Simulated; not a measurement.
# S on an As site in GaAs

Level of theory: DFT PBEsol, scalar-relativistic, plane waves, PAW. Settings: 420 eV cutoff, 3×3×3 k-mesh, Gaussian smearing of 0.02 eV, collinear spin in charge 0 alone.

Host crystal, relaxed:

```cif
data_structure
_symmetry_space_group_name_H-M 'P 1'
_symmetry_Int_Tables_number 1
_cell_length_a 4.0008
_cell_length_b 4.0008
_cell_length_c 4.0008
_cell_angle_alpha 60.000
_cell_angle_beta 60.000
_cell_angle_gamma 60.000
_cell_volume 45.28
loop_
_atom_site_label
_atom_site_type_symbol
_atom_site_fract_x
_atom_site_fract_y
_atom_site_fract_z
_atom_site_occupancy
Ga1 Ga 0.00000 0.00000 0.00000 1
As1 As 0.75000 0.75000 0.75000 1
```

Supercell of 32 atoms, rows in host cell vectors: 1 -3 1; 1 1 1; -3 1 1. Atoms relax at the host's cell from a start displaced at random by 0.06 Å near the defect, so other minima may exist. The cell is small, so energies carry finite-size errors of tenths of an eV. The host's Kohn–Sham gap is 0.43 eV.

Starting moments were lost in some runs.

Defect: S on an As site at (0.750, 0.750, 0.750) of the host cell, charge +1.

**Question.** Give the relaxed supercell.

**Answer.**
```
CELL_PARAMETERS angstrom
-5.65795 5.65795 -5.65795
5.65795 5.65795 5.65795
5.65795 -5.65795 -5.65795
ATOMIC_POSITIONS crystal
Ga 0.25040 0.74959 0.00199
Ga 0.99961 0.99966 0.00019
Ga 0.50231 0.74951 0.75004
Ga 0.75128 0.25045 0.00088
Ga 0.25040 0.00137 0.75006
Ga 0.50048 0.49876 0.00019
Ga 0.00033 0.24866 0.75009
Ga 0.74953 0.74958 0.50001
Ga 0.50049 0.99966 0.49930
Ga 0.74953 0.49944 0.75007
Ga 0.00033 0.74955 0.24919
Ga 0.25041 0.24868 0.50001
Ga 0.99845 0.49759 0.49814
Ga 0.75127 0.00030 0.25093
Ga 0.50120 0.25043 0.25095
Ga 0.25040 0.49944 0.24917
S 0.25039 0.74951 0.75005
As 0.99971 0.99734 0.75010
As 0.49817 0.74955 0.49933
As 0.75042 0.24955 0.75009
As 0.25040 0.99733 0.49936
As 0.49820 0.49882 0.75010
As 0.00259 0.25100 0.50228
As 0.75042 0.74954 0.25009
As 0.50114 0.00029 0.24860
As 0.75188 0.50177 0.50229
As 0.99967 0.74956 0.99785
As 0.25042 0.24955 0.25010
As 0.00263 0.50177 0.25157
As 0.74889 0.00027 0.00078
As 0.50110 0.24804 0.00078
As 0.25039 0.49885 0.99786
```
Around the defect: 4 Ga at 2.47 Å. The run ended with a moment of 0.00 μB (no spin polarisation).

Cost: 3 runs of about 2.3 core-hours in all, on Arm Neoverse V2 (shared hosts).